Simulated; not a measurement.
Two inputs for Cs₃Sc₂Br₉

Cell: a computed structure from the Materials Project (it need not be an observed phase), taken as it stands.

Space group P6_3/mmc (No. 194); a = 7.7546, c = 19.4394 Å, γ = 120.00°.

| site | Wyckoff | site symmetry | x | y | z |
| --- | --- | --- | --- | --- | --- |
| Cs1 | 4f | 3m. | 0.6667 | 0.3333 | 0.5748 |
| Cs5 | 2b | -6m2 | 0.0000 | 0.0000 | 0.7500 |
| Sc | 4f | 3m. | 0.6667 | 0.3333 | 0.1557 |
| Br11 | 12k | .m. | 0.3397 | 0.1699 | 0.0881 |
| Br23 | 6h | mm2 | 0.0220 | 0.5110 | 0.7500 |

One atom of each set is listed.

Reference run. Computed with an electronic-structure code: DFT, PBE, plane waves and PAW, scalar-relativistic, 420 eV cutoff, Γ-centred 4×4×2 k-points, Fermi–Dirac smearing 0.02 eV.

(1) The input is changed as follows: `scf.mixing.algorithm`: not typed → anderson; `scf.mixing.beta`: not typed → 0.7; `hamiltonian.xc`: pbe → r2scan. What happens to V_zz (10²¹ V/m²) and η?

Answers

(1) 

```
site  V_zz reference  η reference  V_zz changed  η changed
 Cs1            2.29         0.00          2.50       0.00
 Cs5           -1.23         0.00         -1.39       0.00
  Sc            0.54         0.00          0.54       0.00
Br11            8.37         0.02          8.50       0.02
Br23          -12.50         0.39        -12.25       0.38
```

The largest change of V_zz is on Br23, from -12.50 to -12.25. In per cent, |V_zz| changes by +9 to +14 on Cs, +1 on Sc, -2 to +2 on Br (all sites that start above 0.5). The cutoff that the program takes moves with it, from 420 to 500 eV. SCF iterations: 7 and 7.

On the reference run: Without spin–orbit coupling (the program notes it for Cs) the gradients can shift by some per cent, and by up to a factor of two, as the program warns.

Of two timed runs behind this (inputs of 28 atoms), the shorter took 2 min of wall time and the longer 3.9 min, on 2 threads of Arm Neoverse N1. Launch command: `dft run input.yaml --threads 2 --pin off --max-ram 5120MiB --backend cpu --events-out ev --progress --plain --runs-dir out`. The hosts were shared, so the times are rough. The program was a development build.
